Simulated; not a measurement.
The system is CrSBr.

```
Br Cr S
1.0
     3.54046    0.00000    0.00000
     0.00000    4.75547    0.00000
     0.00000    0.00000    8.39404
Br Cr S
2 2 2
Cartesian
  1.7702 2.3777 2.8040
  0.0000 0.0000 5.5901
  0.0000 2.3777 1.0178
  1.7702 0.0000 7.3762
  0.0000 0.0000 0.5918
  1.7702 2.3777 7.8023
```

The cell is a database's computed one.

Base run:

| Quantity | Value |
| --- | --- |
| Program | unnamed code |
| Functional | PBE |
| Potentials or basis | built-in PAW |
| Cutoff | 420 eV (not typed: the program's choice for these potentials) |
| k mesh | 6 × 5 × 3 |
| Occupations | fermi-dirac, width 0.05 eV |
| Spin | collinear spin, ferromagnetic start |
| Starting moments | [0.0, 0.0, 3.0, 3.0, 0.0, 0.0] μB |
| Hubbard terms | Cr d U = 8 eV |

Its results: band gap on the k mesh none (metal or under the smearing width); pressure 7.2 GPa; net moment 6.00 μB per cell; site moments Br -0.18; Cr +3.30; S -0.43 μB; largest force 0.705 eV/Å.

Q: The run is repeated on the same cell with these changes: hubbard terms from Cr d U = 8 eV to Cr d U = 3 eV. What comes out?

A: Band gap on the k mesh 0.65 eV, indirect (least direct gap 0.72 eV); pressure 2.5 GPa; net moment 6.00 μB per cell; site moments Br -0.05; Cr +2.90; S -0.20 μB; largest force 0.199 eV/Å.

Caveats: the magnetic or orbital state may not be the lowest; only a ferromagnetic start was run, and an antiferromagnetic order may lie lower in energy; odd divisions of the mesh miss points on the zone boundary, where band edges often lie, so the gap on the mesh can be too wide (some runs).

A k mesh can miss the band edges.

Timing: of two timed runs behind this (PBE+U single point; inputs of 6 atoms), the shorter took 16 s of wall time and the longer 75 s, on 2 threads of Intel Xeon Platinum 8259CL (Skylake/Cascade Lake). Launch command: `dft run input.yaml --threads 2 --pin off --max-ram 5632MiB --backend cpu --events-out ev --progress --plain --runs-dir out`. The hosts were shared, and the program was a development build.
